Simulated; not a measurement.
# TaRu under changes of volume

One of the cells (15.794 Å³/atom); the others are scaled copies at fixed shape and fractional positions:

```
CELL_PARAMETERS angstrom
3.05300 0.00000 0.00000
0.00000 3.05300 0.00000
0.00000 0.00000 3.38900
ATOMIC_POSITIONS crystal
Ta 0.50000 0.50000 0.50000
Ru 0.00000 0.00000 0.00000
```

| Item | Value |
| --- | --- |
| Program | unnamed code |
| Functional | PBE |
| Potentials or basis | all-electron LAPW, scalar-relativistic |
| Cutoff | 295 eV (chosen from the basis error) |
| Basis error allowed | 0.0005 eV/atom |
| k mesh | 9 × 9 × 8 |
| Occupations | fermi-dirac, width 0.05 eV |
| Spin | no spin polarisation |

| volume (Å³/atom) | energy over the lowest point (meV/atom) | pressure (GPa) |
| --- | --- | --- |
| 14.846 | 73.92 | 22.1 |
| 15.162 | 37.29 | 15.2 |
| 15.478 | ? | ? |
| 15.794 | 1.56 | 3.4 |
| 16.110 | 0.00 | -1.7 |
| 16.426 | 7.90 | -6.2 |
| 16.742 | 24.32 | -10.3 |

**Question.** What does the run at 15.478 Å³/atom give?

**Answer.** Energy over the lowest point 13.61 meV/atom; pressure 9.0 GPa.

Worked out: A Birch-Murnaghan fit of order 3 (a polynomial in V^(-2/3)) to the other rows has its minimum at 16.00 Å³/atom with B0 = V·E''(V) = 251 GPa and B' = 4.3 at fixed shape and positions, which overstates the stiffness. It gives 13.60 meV/atom at 15.478 Å³/atom, against the run's 13.61, and -dE/dV = 9.0 GPa, against 9.0.

Energies are extrapolated to zero smearing.

The runs don't all hold the same shells in valence.

Cost: 6 timed runs behind this (PBE single point; inputs of 2 atoms) took 27 to 30 s of wall time each (median 29 s), on one thread of Intel Xeon Platinum 8488C (Sapphire Rapids). Launch command: `dft run input.yaml --threads 1 --pin off --max-ram 2560MiB --backend cpu --events-out ev --progress --plain --runs-dir out`. The hosts were shared, and the program was a development build.
